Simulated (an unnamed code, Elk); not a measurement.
# Deep levels in Y

```
Y
1.0
     3.65150    0.00000    0.00000
    -1.82575    3.16229    0.00000
     0.00000    0.00000    5.74740
Y
2
Direct
  0.33333 0.66667 0.25000
  0.66667 0.33333 0.75000
```

Atom numbers follow the list: Y1, Y2.

The cell is COD entry 1539818, as deposited and not checked against the literature; nothing was relaxed.

All numbers below come from Elk 11.2.3 with local patches, DFT, PBE, all-electron APW+lo, Dirac cores, scalar-relativistic bands.

Sampling and basis: a Γ-centred 9×9×5 k mesh, Fermi–Dirac smearing of 0.0544 eV, R·Kmax = 8 on the mean sphere radius, lmax = 10, no spin polarisation; the unnamed code's LAPW agrees with Elk's plain run of this crystal in finding no gap (where the two part, Elk's levels and gaps are left out).

Levels are Kohn–Sham eigenvalues in eV below the Fermi level. Cores are solved by the Dirac equation on point nuclei, without Breit or QED terms; the bands are scalar-relativistic. These are initial-state values: measured binding energies are usually larger (except deep s levels of the heaviest atoms), while splittings and shifts carry over better.

Y1 (sphere radius 2.60 bohr, 36.76 e inside): 1s 16855.1, 2s 2304.8, 2p1/2 2103.3, 2p3/2 2026.6, 3s 363.37, 3p1/2 289.29, 3p3/2 277.29, 3d3/2 146.98, 3d5/2 144.84

(1) What are the spin–orbit splittings of the core shells of Y1?

Shifts from these values (positive: deeper below the Fermi level) under changes of the run:

```tsv
change	Y1 1s (eV)	Y1 3d5/2 (eV)
functional LDA	-25.35	+0.11
volume scaled by 0.95	-0.17	-0.17
volume scaled by 1.05	+0.17	+0.17
functional revPBE	+0.93	0.00
```

## Answers

(1) 2p 76.7 eV, 3p 12.0 eV, 3d 2.1 eV.

Wall times with 2 atoms in the input: unnamed code, 19 s, on one thread of Arm Neoverse V1 or Arm Neoverse V2 (where recorded). The times give a sense of scale. Some hosts were shared with other jobs. The unnamed code was a development build.
